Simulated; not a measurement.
Crystal: NbRh.

```
CELL_PARAMETERS angstrom
4.51000 0.00000 0.00000
0.00000 2.81300 0.00000
0.00000 0.00000 4.80800
ATOMIC_POSITIONS crystal
Rh 0.75000 0.50000 0.32800
Rh 0.25000 0.50000 0.67200
Nb 0.75000 0.00000 0.81800
Nb 0.25000 0.00000 0.18200
```

Base run:

| Item | Value |
| --- | --- |
| Program | unnamed code |
| Functional | PBEsol |
| Potentials or basis | all-electron LAPW, scalar-relativistic |
| Cutoff | 254 eV |
| Density cutoff | 1015 eV |
| Basis error allowed | 0.001 eV/atom |
| k mesh | 6 × 9 × 6 |
| Occupations | fermi-dirac, width 0.05 eV |
| Spin | no spin polarisation |

Its results: pressure 1.7 GPa; largest force 0.658 eV/Å.

After a change of settings the same cell gave: pressure -3.4 GPa; largest force 0.648 eV/Å. Which change was it?
A. functional from PBEsol to r2SCAN; basis error allowed from 0.001 eV/atom to 0.002 eV/atom
B. basis error allowed from 0.001 eV/atom to 0.002 eV/atom
C. functional from PBEsol to LDA; basis error allowed from 0.001 eV/atom to 0.002 eV/atom

C.

Not every run made on this cell is shown here.

Wall time of the runs with 4 atoms in the input: LDA band structure, 58 s; PBEsol band structure, 61 s; PBEsol single point, 61 s; r2SCAN band structure, 64 s. They ran on 2 threads of Arm Neoverse V1 or Arm Neoverse V2. This isn't a like-for-like benchmark. The hosts were shared, and the program was a development build.
